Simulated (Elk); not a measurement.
**Tl: Fourier components of the all-electron density**

```xyz
1
Lattice="0.0000 2.4663 2.4663 2.4663 0.0000 2.4663 2.4663 2.4663 0.0000" Properties=species:S:1:pos:R:3 pbc="T T T"
Tl    0.0000    0.0000    0.0000
```

The cell is the one relaxed in the Materials Project (mp-151), not relaxed further here; entries there can be hypothetical.

No spin–orbit coupling, which matters for the heavy atoms here.

Computed with DFT, PBE, all-electron APW+lo, Dirac cores, scalar-relativistic bands (Elk 11.2.3 with local patches).

The runs use a Γ-centred 12×12×12 k mesh, Fermi–Dirac smearing of 0.0544 eV, R·Kmax = 8 on the mean sphere radius, lmax = 10, no spin polarisation; no run of a second program bears this one out, and levels, gaps and moments can depend on Elk's basis and start.

|F| is in electrons for the cell listed above (1 atom), for atoms at rest (no thermal factor, no anomalous dispersion); h k l refer to that cell's reciprocal vectors, one member of each set of equal d and |F|.

Problem. List the first reflections with d and |F|.

Solution. 
```tsv
h k l	count	d (Å)	sin θ/λ (1/Å)	F modulus (e)
1 0 0	8	2.8479	0.176	70.75
1 0 1	6	2.4663	0.203	68.51
1 0 -1	12	1.7440	0.287	61.92
2 1 2	24	1.4873	0.336	58.31
0 2 0	8	1.4239	0.351	57.28
2 0 2	6	1.2332	0.405	53.71
0 2 -1	24	1.1316	0.442	51.50
2 -1 1	24	1.1030	0.453	50.83
3 2 3	24	1.0069	0.497	48.44
3 0 0	32	0.9493	0.527	46.88
4 2 2	12	0.8720	0.573	44.63
1 2 -2	48	0.8338	0.600	43.43
3 3 4	30	0.8221	0.608	43.06
1 3 4	24	0.7799	0.641	41.65
0 4 1	24	0.7522	0.665	40.69
4 2 4	24	0.7436	0.672	40.38
0 0 4	8	0.7120	0.702	39.22
4 0 3	48	0.6907	0.724	38.41
3 -2 1	24	0.6840	0.731	38.15
2 5 1	48	0.6592	0.759	37.16
```

Problem. What is F(000)?

Solution. The number of electrons in the cell, 81.

Run time: the Elk run behind this took 25 s of wall time on one thread (processor not recorded).
